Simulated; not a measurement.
Y, hcp: geometry optimisation

All numbers below come from an electronic-structure code, DFT, r2SCAN, plane waves (500 eV) with PAW, scalar-relativistic. (PAW data from PBE, frozen cores regenerated.)

k-point mesh 10×10×6, Fermi-Dirac smearing 0.1 eV, no spin polarisation. Cell and atoms relax.

Starting structure:

```yaml
crystal:
  lattice:
    - [3.647399542, 0.0, 0.0]
    - [-1.823699771, 3.1587406611, 0.0]
    - [0.0, 0.0, 5.7306]
  atoms:
    - { symbol: "Y", position: [0.3333333333, 0.6666666667, 0.25] }
    - { symbol: "Y", position: [0.6666666667, 0.3333333333, 0.75] }
hamiltonian:
  xc: r2scan
  pseudopotentials:
    kind: paw
    paw:
      "Y": "pseudopotentials/Y.paw"
basis:
  ecutwfc: 500
  fft_grid_basis: typed
kpoints:
  mp_grid: { grid: [10, 10, 6], shift: [0, 0, 0] }
magnetization:
  spin_polarized: false
scf:
  occupations: { method: fermi_dirac, width: 0.1 }
relax:
  max_steps: 60
  f_tol: 0.01
  cell: {}
```

Problem. The pressure at the start is 0.7 GPa. By how much does the volume change?

Solution. From 33.01 to 33.56 Å³ per atom, 1.7 %. The final cell has a = 3.681 Å, c = 5.721 Å (c/a = 1.554).

Problem. How much energy does the relaxation gain?

Solution. 1.7 meV per atom.

Path of the relaxation (the plane waves are chosen anew near the end, which can shift the energy a little):

```json
{"step": "0", "E − E(final) (meV/atom)": "1.73", "V (Å³/atom)": "33.012", "P (GPa)": "0.69", "max force (eV/Å)": "0.000"}
{"step": "1", "E − E(final) (meV/atom)": "0.11", "V (Å³/atom)": "33.593", "P (GPa)": "-0.05", "max force (eV/Å)": "0.000"}
{"step": "2", "E − E(final) (meV/atom)": "0.08", "V (Å³/atom)": "33.561", "P (GPa)": "-0.01", "max force (eV/Å)": "0.000"}
{"step": "3", "E − E(final) (meV/atom)": "0.00", "V (Å³/atom)": "33.561", "P (GPa)": "-0.01", "max force (eV/Å)": "0.000"}
```

The r2SCAN relaxation behind this (2 atoms in its input) took 31 s of wall time on one thread (processor not recorded). The program was a development build.
